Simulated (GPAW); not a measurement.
Crystal: CdTe.

```
CELL_PARAMETERS angstrom
0.00000 3.20500 3.20500
3.20500 0.00000 3.20500
3.20500 3.20500 0.00000
ATOMIC_POSITIONS crystal
Te 0.75000 0.75000 0.75000
Cd 0.00000 0.00000 0.00000
```

| Item | Value |
| --- | --- |
| Program | GPAW 26.7.0 |
| Task | relaxation of cell and atoms |
| Functional | PBEsol |
| Potentials or basis | PAW data sets generated in the run's folder for this functional |
| Cutoff | 600 eV |
| Basis | pw |
| k mesh | 7 × 7 × 7 |
| Occupations | fermi-dirac, width 0.05 eV |
| Spin | no spin polarisation |

At the start: pressure 1.3 GPa; volume 32.92 Å³/atom.

Question: How do energy, volume and symmetry change on relaxing?

Answer: Over 3 steps the energy falls by 3.6 meV/atom and the volume is 33.83 Å³/atom (+2.8 %); space group F-43m (No. 216, to 0.05 Å).

The path:
```csv
step,energy change (eV),largest force (eV/Å),pressure (GPa),volume (Å³)
1,0.0000,0.0000,1.26,65.84
2,-0.0026,0.0000,1.00,66.21
3,-0.0073,0.0000,0.04,67.66
```

Final structure:
```
Te Cd
1.0
     0.00000    3.23413    3.23413
     3.23413    0.00000    3.23413
     3.23413    3.23413    0.00000
Te Cd
1 1
Direct
  0.75000 0.75000 0.75000
  0.00000 0.00000 0.00000
```

Caveat: the real-space grid changes only in steps as the cell moves.

The PBEsol cell relaxation behind this (2 atoms in its input) needed 2 min of wall time on one thread of Intel Xeon at 2.5 GHz (Skylake/Cascade Lake). The host was shared with other jobs.
